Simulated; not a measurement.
A generator proposed this cell of ZnS2.

```
Zn S
1.0
     3.92773    0.00000    0.00000
     0.00000    6.10608    0.00000
     0.00000    0.00000    5.97314
Zn S
2 4
Direct
  0.50000 0.00000 0.53873
  0.00000 0.50000 0.46127
  0.75000 0.75000 0.50000
  0.25000 0.25000 0.50000
  0.25000 0.75000 0.50000
  0.75000 0.25000 0.50000
```

The calculation used DFT PBE, scalar-relativistic, plane waves, PAW. Cutoff 420 eV; k points 4×4×4 on the computed 6-atom cell (Γ-centred); Gaussian smearing, width 0.10 eV; no spin polarisation.

Energies over the elements count from the elements' standard structures at the same level, with no fitted energy shifts.

Q: How far from equilibrium is it?

A: The pressure is 80.7 GPa (the mean over three directions, positive in compression), the largest force is 4.85 eV/Å, and the energy is +3.71 eV/atom against the elements. The shortest distance is 1.83 Å.

Q: How much does it gain on relaxing, and where does it end?

A: Relaxing gains about 3.5 eV/atom (the start's value is from the coarse mesh, so the gain is rough) in 22 ionic steps and ends at +0.18 eV/atom on the finer mesh. The symmetry goes from Pmmn (No. 59) to Cmmm (No. 65), and the primitive cell from 6 to 3 atoms. The volume per atom grows by 31.6 %, from 23.9 to 31.4 Å³. The shortest distance goes from 1.83 Å (Zn–S) to 2.34 Å (Zn–S). Conventional cell: a = 4.937 Å, b = 7.937 Å, c = 4.812 Å. Zn has 4 S at 2.34 Å; S has 2 Zn at 2.34 Å and 2 S at 2.47 Å.

The last run used a 12×12×10 mesh (in the run's order of axes) for its 3-atom cell and Gaussian smearing of 0.10 eV. No dispersion correction is applied, so the spacing and binding between layers, chains or molecules are poorly described. The cell is a metal run without spin; a magnetic state may lie lower. The reference form of S is held partly by dispersion forces, which this level lacks. The relaxation can't lower the symmetry of the start. Symmetry constrained the relaxation, so the result can be a saddle point. Another cell of ZnS2 relaxed alike, in Pa-3 (a Materials Project cell), lies 0.56 eV/atom lower, so this cell isn't the stable form at this level.

Wall-clock times, where recorded: PBE single point (6 atoms), 9.2 s; PBE cell relaxation (3 runs, 3 to 12 atoms), 2 to 3.2 min each. They ran on one thread of Intel Xeon Platinum 8259CL (Skylake/Cascade Lake). Launch command: `dft run input.yaml --threads 1 --pin off --max-ram 2560MiB --backend cpu --events-out ev --progress --plain --runs-dir out`. Each time covers all that its run computed. The hosts were shared, and the program was a development build.
